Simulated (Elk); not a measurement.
# HoHg: computed DOS

```xyz
2
Lattice="3.6762 0.0000 0.0000 0.0000 3.6762 0.0000 0.0000 0.0000 3.6762" Properties=species:S:1:pos:R:3 pbc="T T T"
Ho    1.8381    1.8381    1.8381
Hg    0.0000    0.0000    0.0000
```

Structure from Materials Project entry mp-1092 (possibly hypothetical), not relaxed further.

Semilocal functionals without a Hubbard term describe localised f shells poorly; where the shell is localised, the real material differs.

Runs of this kind can end on a higher state of the open shell or of the magnetic order, so this needn't be the ground state of the method.

Spin–orbit coupling is left out, though it moves levels of the heavy atoms by tenths of an eV or more.

These are results of Elk 11.2.3 with local patches, DFT, PBE, all-electron APW+lo, Dirac cores, scalar-relativistic bands, not measurements.

Numerical set-up: a Γ-centred 9×9×9 k mesh, Fermi–Dirac smearing of 0.0272 eV, R·Kmax = 8 on the mean sphere radius, lmax = 10, spin-polarised from start moments Ho1 up, ending with a cell moment of 3.46 μB; no run of a second program bears this one out, and levels, gaps and moments can depend on Elk's basis and start.

States per eV and cell, averaged over 0.4 eV, from -8.2 to 5.9 eV, with energies (bin centres) from the Fermi level; empty bins are left out. The partial columns, the largest 4 alone, are parts inside the muffin-tin spheres by angular momentum, or the part between the spheres (interstitial), summed over atoms of an element and both spins.

```csv
E (eV),spin-up,spin-down,Ho f,Hg d,interstitial,Ho d
-8.1,0.20,0.15,0.00,0.29,0.04,0.00
-7.7,4.51,4.37,0.01,7.88,0.71,0.06
-7.4,6.69,6.80,0.02,12.28,0.87,0.08
-7.0,1.70,1.74,0.00,3.09,0.22,0.01
-6.6,0.27,0.26,0.00,0.27,0.11,0.00
-6.2,0.20,0.19,0.00,0.04,0.14,0.00
-5.8,0.25,0.24,0.00,0.05,0.18,0.01
-5.4,0.38,0.35,0.00,0.07,0.25,0.02
-5.0,0.55,0.54,0.01,0.10,0.35,0.05
-4.7,0.46,0.50,0.01,0.08,0.29,0.07
-4.3,0.22,0.25,0.01,0.03,0.14,0.04
-3.9,0.08,0.10,0.01,0.00,0.05,0.02
-3.5,0.05,0.04,0.01,0.00,0.03,0.01
-3.1,2.63,0.05,2.47,0.01,0.11,0.01
-2.7,5.24,0.10,5.05,0.02,0.16,0.02
-2.3,1.31,0.15,1.13,0.01,0.17,0.02
-2.0,6.86,0.21,6.57,0.02,0.27,0.04
-1.6,3.01,0.41,2.58,0.03,0.41,0.11
-1.2,0.88,0.91,0.24,0.05,0.74,0.24
-0.8,0.63,1.73,1.12,0.04,0.59,0.21
-0.4,0.48,4.35,3.79,0.04,0.50,0.18
0.0,0.57,5.15,4.58,0.05,0.55,0.22
0.4,0.69,1.34,0.79,0.06,0.55,0.32
0.7,0.86,2.84,2.27,0.07,0.62,0.51
1.1,0.38,5.49,4.59,0.05,0.55,0.50
1.5,1.03,0.93,0.54,0.05,0.56,0.58
1.9,1.22,1.14,0.09,0.08,0.87,0.93
2.3,0.89,1.18,0.06,0.06,0.73,0.83
2.7,0.79,0.86,0.04,0.05,0.56,0.68
3.1,0.60,0.80,0.03,0.05,0.48,0.54
3.4,0.61,0.54,0.02,0.06,0.38,0.49
3.8,0.98,0.55,0.02,0.10,0.47,0.80
4.2,0.90,0.89,0.02,0.11,0.51,1.01
4.6,0.69,0.94,0.02,0.09,0.46,0.90
5.0,0.59,0.70,0.02,0.07,0.37,0.67
5.4,0.56,0.61,0.02,0.05,0.30,0.61
5.8,0.87,0.56,0.02,0.03,0.31,0.81
```

Which of the resolved shells contributes most within 0.3 eV of the Fermi level?

Ho f, with 75 % of all states there; Ho d follows with 5 %.

Where is the centre of the filled Ho f states between -15 eV and the top of the filled states?

-1.74 eV from the Fermi level.

Timing: the Elk run behind this (2 atoms in its input) needed 5.2 min on one thread (processor not recorded).
